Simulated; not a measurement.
**K2CaC2O6: which input changes reach the field gradients?**

Cell: a computed structure from the Materials Project (it need not be an observed phase), atoms as given.

Space group R-3m:H (No. 166); a = 5.3911, c = 17.9067 Å, γ = 120.00°.

| site | Wyckoff | site symmetry | x | y | z |
| --- | --- | --- | --- | --- | --- |
| K | 6c | 3m | 0.0000 | 0.0000 | 0.7908 |
| Ca | 3a | -3m | 0.0000 | 0.0000 | 0.0000 |
| C | 6c | 3m | 0.0000 | 0.0000 | 0.4126 |
| O | 18h | .m | 0.1384 | 0.8616 | 0.5870 |

One atom of each set is listed; the run and its k-mesh use a cell of 11 atoms with edges of 6.73, 6.73, 6.73 Å.

Reference run. Computed with an electronic-structure code: DFT, PBE, plane waves and PAW, scalar-relativistic, 420 eV cutoff, Γ-centred 5×5×5 k-points, Fermi–Dirac smearing 0.02 eV.

It gives V_zz (10²¹ V/m²) O 11.99 (η 0.98), C 2.59 (η 0.00), K 2.21 (η 0.00), among others. Each of these runs changes the input as listed (caps on SCF iterations aside):

A. kpoints.mp_grid.grid: [5, 5, 5] → [2, 2, 2]; basis.ecutwfc: not typed → 33.1 Ry
B. scf.convergence.dr2_threshold: not typed → -1e-06

**Question.** Which of these changes matter for the gradients?

**Answer.** 

| run | O V_zz (η) | C V_zz (η) | K V_zz (η) | largest change of a gradient tensor, all atoms | note |
| --- | --- | --- | --- | --- | --- |
| A | 12.00 (0.99) | 2.62 (0.00) | 2.24 (0.00) | 0.05 | converged; mesh coarser than the reference's |
| B | – | – | – | – | refused: invalid value for `scf.convergence.dr2_threshold`: must be finite and > 0 |

Run A moves a gradient tensor by up to 0.05, on O (V_zz from 11.99 to 12.00); against its own size the tensor moves most on K among sites above 0.3 (by 0.03, V_zz from 2.21 to 2.24). Run B holds an SCF threshold far outside the usual range.

Run A changes kpoints.mp_grid.grid, basis.ecutwfc together, so the table can't tell their shares apart.
